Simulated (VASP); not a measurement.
# Hf: molecular dynamics at constant enthalpy

Hf, P6_3/mmc (no. 194), 180 atoms in the cell. PBE, molecular dynamics; PAW potentials Hf (PBE set).

Ensemble: NpH; Starting temperature (K): 700; Forces from: machine-learned force field; Force field trained on: 36 atoms, 2x2x2 mesh.

## Input

INCAR.step1:
```
SYSTEM = Hf
  ML_LMLFF = .True.
  ML_MODE = run
  IBRION = 0
  ISYM = 0
  ML_OUTBLOCK = 10
  TEBEG = 700
  TEEND = 700
  MDALGO = 3
  ISIF = 3
  LANGEVIN_GAMMA = 5
  LANGEVIN_GAMMA_L = 5
  PMASS = 500
  NSW = 5000
  POTIM = 4.0
  RANDOM_SEED = 764758 0 0
```

INCAR.step2, as INCAR.step1 but for:
```
- LANGEVIN_GAMMA = 5
- LANGEVIN_GAMMA_L = 5
- NSW = 5000
+ LANGEVIN_GAMMA = 0
+ LANGEVIN_GAMMA_L = 0
+ NSW = 20000
```

KPOINTS:
```
k-points
0
Gamma
  1 1 1
```

POSCAR.step1:
```
Hf
1.0
   15.9835000000      0.0000000000      0.0000000000
    0.0000000000     16.6105404498      0.0000000000
    0.0000000000      0.0000000000     15.1734000000
Hf
180
Direct
    0.1000000000      0.0555555555      0.2500000000
    0.1000000000      0.0555555555      0.5833333333
    0.1000000000      0.0555555555      0.9166666667
    0.1000000000      0.3888888889      0.2500000000
    0.1000000000      0.3888888889      0.5833333333
    0.1000000000      0.3888888889      0.9166666667
    0.1000000000      0.7222222222      0.2500000000
    0.1000000000      0.7222222222      0.5833333333
    0.1000000000      0.7222222222      0.9166666667
    0.3000000000      0.0555555555      0.2500000000
    0.3000000000      0.0555555555      0.5833333333
    0.3000000000      0.0555555555      0.9166666667
    0.3000000000      0.3888888889      0.2500000000
    0.3000000000      0.3888888889      0.5833333333
    0.3000000000      0.3888888889      0.9166666667
    0.3000000000      0.7222222222      0.2500000000
    0.3000000000      0.7222222222      0.5833333333
    0.3000000000      0.7222222222      0.9166666667
    0.5000000000      0.0555555555      0.2500000000
    0.5000000000      0.0555555555      0.5833333333
    0.5000000000      0.0555555555      0.9166666667
    0.5000000000      0.3888888889      0.2500000000
    0.5000000000      0.3888888889      0.5833333333
    0.5000000000      0.3888888889      0.9166666667
    0.5000000000      0.7222222222      0.2500000000
    0.5000000000      0.7222222222      0.5833333333
    0.5000000000      0.7222222222      0.9166666667
    0.7000000000      0.0555555555      0.2500000000
    0.7000000000      0.0555555555      0.5833333333
    0.7000000000      0.0555555555      0.9166666667
    0.7000000000      0.3888888889      0.2500000000
    0.7000000000      0.3888888889      0.5833333333
    0.7000000000      0.3888888889      0.9166666667
    0.7000000000      0.7222222222      0.2500000000
    0.7000000000      0.7222222222      0.5833333333
    0.7000000000      0.7222222222      0.9166666667
    0.9000000000      0.0555555555      0.2500000000
    0.9000000000      0.0555555555      0.5833333333
    0.9000000000      0.0555555555      0.9166666667
    0.9000000000      0.3888888889      0.2500000000
    0.9000000000      0.3888888889      0.5833333333
    0.9000000000      0.3888888889      0.9166666667
    0.9000000000      0.7222222222      0.2500000000
    0.9000000000      0.7222222222      0.5833333333
    0.9000000000      0.7222222222      0.9166666667
    0.0000000000      0.2222222222      0.2500000000
    0.0000000000      0.2222222222      0.5833333333
    0.0000000000      0.2222222222      0.9166666667
    0.0000000000      0.5555555555      0.2500000000
    0.0000000000      0.5555555555      0.5833333333
    0.0000000000      0.5555555555      0.9166666667
    0.0000000000      0.8888888889      0.2500000000
    0.0000000000      0.8888888889      0.5833333333
    0.0000000000      0.8888888889      0.9166666667
    0.2000000000      0.2222222222      0.2500000000
    0.2000000000      0.2222222222      0.5833333333
    0.2000000000      0.2222222222      0.9166666667
    0.2000000000      0.5555555555      0.2500000000
    0.2000000000      0.5555555555      0.5833333333
    0.2000000000      0.5555555555      0.9166666667
    0.2000000000      0.8888888889      0.2500000000
    0.2000000000      0.8888888889      0.5833333333
    0.2000000000      0.8888888889      0.9166666667
    0.4000000000      0.2222222222      0.2500000000
    0.4000000000      0.2222222222      0.5833333333
    0.4000000000      0.2222222222      0.9166666667
    0.4000000000      0.5555555555      0.2500000000
    0.4000000000      0.5555555555      0.5833333333
    0.4000000000      0.5555555555      0.9166666667
[... 59 lines left out ...]
    0.8000000000      0.1111111111      0.7500000000
    0.8000000000      0.4444444445      0.0833333333
    0.8000000000      0.4444444445      0.4166666667
    0.8000000000      0.4444444445      0.7500000000
    0.8000000000      0.7777777778      0.0833333333
    0.8000000000      0.7777777778      0.4166666667
    0.8000000000      0.7777777778      0.7500000000
    0.1000000000      0.2777777778      0.0833333333
    0.1000000000      0.2777777778      0.4166666667
    0.1000000000      0.2777777778      0.7500000000
    0.1000000000      0.6111111111      0.0833333333
    0.1000000000      0.6111111111      0.4166666667
    0.1000000000      0.6111111111      0.7500000000
    0.1000000000      0.9444444444      0.0833333333
    0.1000000000      0.9444444444      0.4166666667
    0.1000000000      0.9444444444      0.7500000000
    0.3000000000      0.2777777778      0.0833333333
    0.3000000000      0.2777777778      0.4166666667
    0.3000000000      0.2777777778      0.7500000000
    0.3000000000      0.6111111111      0.0833333333
    0.3000000000      0.6111111111      0.4166666667
    0.3000000000      0.6111111111      0.7500000000
    0.3000000000      0.9444444444      0.0833333333
    0.3000000000      0.9444444444      0.4166666667
    0.3000000000      0.9444444444      0.7500000000
    0.5000000000      0.2777777778      0.0833333333
    0.5000000000      0.2777777778      0.4166666667
    0.5000000000      0.2777777778      0.7500000000
    0.5000000000      0.6111111111      0.0833333333
    0.5000000000      0.6111111111      0.4166666667
    0.5000000000      0.6111111111      0.7500000000
    0.5000000000      0.9444444444      0.0833333333
    0.5000000000      0.9444444444      0.4166666667
    0.5000000000      0.9444444444      0.7500000000
    0.7000000000      0.2777777778      0.0833333333
    0.7000000000      0.2777777778      0.4166666667
    0.7000000000      0.2777777778      0.7500000000
    0.7000000000      0.6111111111      0.0833333333
    0.7000000000      0.6111111111      0.4166666667
    0.7000000000      0.6111111111      0.7500000000
    0.7000000000      0.9444444444      0.0833333333
    0.7000000000      0.9444444444      0.4166666667
    0.7000000000      0.9444444444      0.7500000000
    0.9000000000      0.2777777778      0.0833333333
    0.9000000000      0.2777777778      0.4166666667
    0.9000000000      0.2777777778      0.7500000000
    0.9000000000      0.6111111111      0.0833333333
    0.9000000000      0.6111111111      0.4166666667
    0.9000000000      0.6111111111      0.7500000000
    0.9000000000      0.9444444444      0.0833333333
    0.9000000000      0.9444444444      0.4166666667
    0.9000000000      0.9444444444      0.7500000000
```

Commands (each step's output is kept before the next begins):
```
cat potpaw_PBE.64/Hf/POTCAR > POTCAR
cp ../ML_FF ML_FF
cp INCAR.step1 INCAR
cp POSCAR.step1 POSCAR
mpirun -np 8 vasp_std > vasp.out
cp CONTCAR POSCAR
cp ../ML_FF ML_FF
cp INCAR.step2 INCAR
mpirun -np 8 vasp_std > vasp.out
```

## Result

- Mean volume (Å³/atom): 22.606
- Mean temperature (K): 709
- Standard error of the mean temperature (K): 0.1
- Spread of the conserved energy (meV/atom): 0.05
- Standard error of the mean volume (Å³/atom): 0.0015
- Mean pressure (GPa): 0.00
- First-shell coordination: Hf-Hf 12.0

Course of the run:

| Time (fs) | Temperature (K) | Potential energy less the first (meV/atom) | Conserved energy less the first (meV/atom) | Volume (Å³/atom) |
|---|---|---|---|---|
| 40 | 693 | 0.0 | 0.00 | 22.532 |
| 6080 | 717 | -3.1 | -0.02 | 22.715 |
| 12120 | 677 | 2.1 | -0.00 | 22.723 |
| 18200 | 646 | 6.2 | 0.00 | 22.483 |
| 24920 | 779 | -11.3 | -0.03 | 22.665 |
| 30960 | 665 | 3.7 | -0.01 | 22.755 |
| 37000 | 709 | -2.1 | -0.01 | 22.506 |
| 43040 | 659 | 4.5 | -0.00 | 22.724 |
| 49080 | 685 | 1.1 | -0.00 | 22.718 |
| 55120 | 729 | -4.7 | -0.01 | 22.648 |
| 61840 | 713 | -2.7 | -0.01 | 22.545 |
| 67920 | 672 | 2.8 | 0.00 | 22.671 |
| 73960 | 747 | -7.1 | -0.02 | 22.608 |
| 80000 | 670 | 3.1 | 0.01 | 22.608 |

REPORT:
```
MDALGO =   3
        LANGEVIN_GAMMA =     0.000
      LANGEVIN_GAMMA_L =     0.000
               SCALING =       0
                 CNEXP =     9.000   14.000
                 PMASS =   500.00000
   LATTICE_CONSTRAINTS =   T T T (X,Y,Z) = 9 degree(s) of freedom
           RANDOM_SEED =            764758                0                0

   original number of atomic DOF:        540
   number of independent constraints:      0
   number of active DOF:                 540

========================================
         MD step No.      10
========================================

   p_b>      0.000      0.038      4.217      4.254

   t_b>    700.000    690.143    855.475    692.854

  >Energies
                    E_tot             E_pot             E_kin               EPS                ES
   e_b>   -0.17590348E+04   -0.17754240E+04    0.16389261E+02    0.00000000E+00    0.00000000E+00

           RANDOM_SEED =            764758            10980                0

[... steps left out ...]

========================================
         MD step No.   20000
========================================

   p_b>      0.000     -3.629      4.102      0.472

   t_b>    700.000    673.477    440.760    669.662

  >Energies
                    E_tot             E_pot             E_kin               EPS                ES
   e_b>   -0.17590332E+04   -0.17748739E+04    0.15840663E+02    0.00000000E+00    0.00000000E+00

           RANDOM_SEED =            764758           960000               21
```

REPORT.step1:
```
MDALGO =   3
        LANGEVIN_GAMMA =     5.000
      LANGEVIN_GAMMA_L =     5.000
               SCALING =       0
                 CNEXP =     9.000   14.000
                 PMASS =   500.00000
   LATTICE_CONSTRAINTS =   T T T (X,Y,Z) = 9 degree(s) of freedom
           RANDOM_SEED =            764758                0                0

   original number of atomic DOF:        540
   number of independent constraints:      0
   number of active DOF:                 540

  Atomic velocities initialized by STEP_tb

  Lattice velocities initialized by STEP_tb

========================================
         MD step No.      10
========================================

   p_b>      0.000     -5.854      2.832     -3.022

   t_b>    700.000    438.794    378.919    437.812

  >Energies
                    E_tot             E_pot             E_kin               EPS                ES
   e_b>   -0.17770266E+04   -0.17873829E+04    0.10356323E+02    0.00000000E+00    0.00000000E+00

           RANDOM_SEED =            764758            12078                0

[... steps left out ...]

========================================
         MD step No.    5000
========================================

   p_b>      0.000      1.490      4.189      5.679

   t_b>    700.000    678.627   1107.797    685.663

  >Energies
                    E_tot             E_pot             E_kin               EPS                ES
   e_b>   -0.17593412E+04   -0.17755604E+04    0.16219165E+02    0.00000000E+00    0.00000000E+00

           RANDOM_SEED =            764758           491098                5
```

OSZICAR:
```
10 T=   693. E= -.17590348E+04 F= -.17754240E+04 E0= -.17754240E+04  EK= 0.16389E+02 SP= 0.00E+00 SK= 0.00E+00
     20 T=   750. E= -.17590377E+04 F= -.17767772E+04 E0= -.17767772E+04  EK= 0.17739E+02 SP= 0.00E+00 SK= 0.00E+00
     30 T=   704. E= -.17590358E+04 F= -.17756818E+04 E0= -.17756818E+04  EK= 0.16646E+02 SP= 0.00E+00 SK= 0.00E+00
     40 T=   637. E= -.17590335E+04 F= -.17740929E+04 E0= -.17740929E+04  EK= 0.15059E+02 SP= 0.00E+00 SK= 0.00E+00
     50 T=   690. E= -.17590355E+04 F= -.17753485E+04 E0= -.17753485E+04  EK= 0.16313E+02 SP= 0.00E+00 SK= 0.00E+00
     60 T=   780. E= -.17590379E+04 F= -.17774992E+04 E0= -.17774992E+04  EK= 0.18461E+02 SP= 0.00E+00 SK= 0.00E+00
     70 T=   778. E= -.17590372E+04 F= -.17774326E+04 E0= -.17774326E+04  EK= 0.18395E+02 SP= 0.00E+00 SK= 0.00E+00
     80 T=   707. E= -.17590348E+04 F= -.17757684E+04 E0= -.17757684E+04  EK= 0.16734E+02 SP= 0.00E+00 SK= 0.00E+00
     90 T=   678. E= -.17590348E+04 F= -.17750672E+04 E0= -.17750672E+04  EK= 0.16032E+02 SP= 0.00E+00 SK= 0.00E+00
    100 T=   674. E= -.17590349E+04 F= -.17749897E+04 E0= -.17749897E+04  EK= 0.15955E+02 SP= 0.00E+00 SK= 0.00E+00
[... left out ...]
  16920 T=   742. E= -.17590377E+04 F= -.17765816E+04 E0= -.17765816E+04  EK= 0.17544E+02 SP= 0.00E+00 SK= 0.00E+00
  17440 T=   670. E= -.17590361E+04 F= -.17748755E+04 E0= -.17748755E+04  EK= 0.15839E+02 SP= 0.00E+00 SK= 0.00E+00
  17950 T=   670. E= -.17590352E+04 F= -.17748900E+04 E0= -.17748900E+04  EK= 0.15855E+02 SP= 0.00E+00 SK= 0.00E+00
  18460 T=   691. E= -.17590354E+04 F= -.17753858E+04 E0= -.17753858E+04  EK= 0.16350E+02 SP= 0.00E+00 SK= 0.00E+00
  18970 T=   765. E= -.17590390E+04 F= -.17771306E+04 E0= -.17771306E+04  EK= 0.18092E+02 SP= 0.00E+00 SK= 0.00E+00
  19490 T=   722. E= -.17590368E+04 F= -.17761054E+04 E0= -.17761054E+04  EK= 0.17069E+02 SP= 0.00E+00 SK= 0.00E+00
  20000 T=   670. E= -.17590332E+04 F= -.17748739E+04 E0= -.17748739E+04  EK= 0.15841E+02 SP= 0.00E+00 SK= 0.00E+00
```

OSZICAR.step1:
```
10 T=   438. E= -.17770266E+04 F= -.17873829E+04 E0= -.17873829E+04  EK= 0.10356E+02 SP= 0.00E+00 SK= 0.00E+00
     20 T=   291. E= -.17731928E+04 F= -.17800698E+04 E0= -.17800698E+04  EK= 0.68770E+01 SP= 0.00E+00 SK= 0.00E+00
     30 T=   446. E= -.17698319E+04 F= -.17803906E+04 E0= -.17803906E+04  EK= 0.10559E+02 SP= 0.00E+00 SK= 0.00E+00
     40 T=   512. E= -.17685493E+04 F= -.17806570E+04 E0= -.17806570E+04  EK= 0.12108E+02 SP= 0.00E+00 SK= 0.00E+00
     50 T=   540. E= -.17674079E+04 F= -.17801709E+04 E0= -.17801709E+04  EK= 0.12763E+02 SP= 0.00E+00 SK= 0.00E+00
     60 T=   639. E= -.17656045E+04 F= -.17807203E+04 E0= -.17807203E+04  EK= 0.15116E+02 SP= 0.00E+00 SK= 0.00E+00
     70 T=   621. E= -.17646326E+04 F= -.17793113E+04 E0= -.17793113E+04  EK= 0.14679E+02 SP= 0.00E+00 SK= 0.00E+00
     80 T=   566. E= -.17646292E+04 F= -.17780205E+04 E0= -.17780205E+04  EK= 0.13391E+02 SP= 0.00E+00 SK= 0.00E+00
     90 T=   632. E= -.17641037E+04 F= -.17790625E+04 E0= -.17790625E+04  EK= 0.14959E+02 SP= 0.00E+00 SK= 0.00E+00
    100 T=   665. E= -.17623401E+04 F= -.17780771E+04 E0= -.17780771E+04  EK= 0.15737E+02 SP= 0.00E+00 SK= 0.00E+00
[... left out ...]
   4230 T=   642. E= -.17595309E+04 F= -.17747224E+04 E0= -.17747224E+04  EK= 0.15192E+02 SP= 0.00E+00 SK= 0.00E+00
   4360 T=   729. E= -.17601243E+04 F= -.17773621E+04 E0= -.17773621E+04  EK= 0.17238E+02 SP= 0.00E+00 SK= 0.00E+00
   4490 T=   624. E= -.17630005E+04 F= -.17777718E+04 E0= -.17777718E+04  EK= 0.14771E+02 SP= 0.00E+00 SK= 0.00E+00
   4620 T=   687. E= -.17605502E+04 F= -.17767962E+04 E0= -.17767962E+04  EK= 0.16246E+02 SP= 0.00E+00 SK= 0.00E+00
   4740 T=   677. E= -.17606757E+04 F= -.17766861E+04 E0= -.17766861E+04  EK= 0.16010E+02 SP= 0.00E+00 SK= 0.00E+00
   4870 T=   642. E= -.17616560E+04 F= -.17768425E+04 E0= -.17768425E+04  EK= 0.15187E+02 SP= 0.00E+00 SK= 0.00E+00
   5000 T=   686. E= -.17593412E+04 F= -.17755604E+04 E0= -.17755604E+04  EK= 0.16219E+02 SP= 0.00E+00 SK= 0.00E+00
```

Limits: the forces come from a machine-learned force field (ML_FF) trained on 36 atoms, 2x2x2 mesh in a run that isn't shown, not from a calculation at each step.

VASP 6.6.1 took 83 s on 8 cores (Intel Xeon Platinum 8559C (Emerald Rapids)), a shared host.
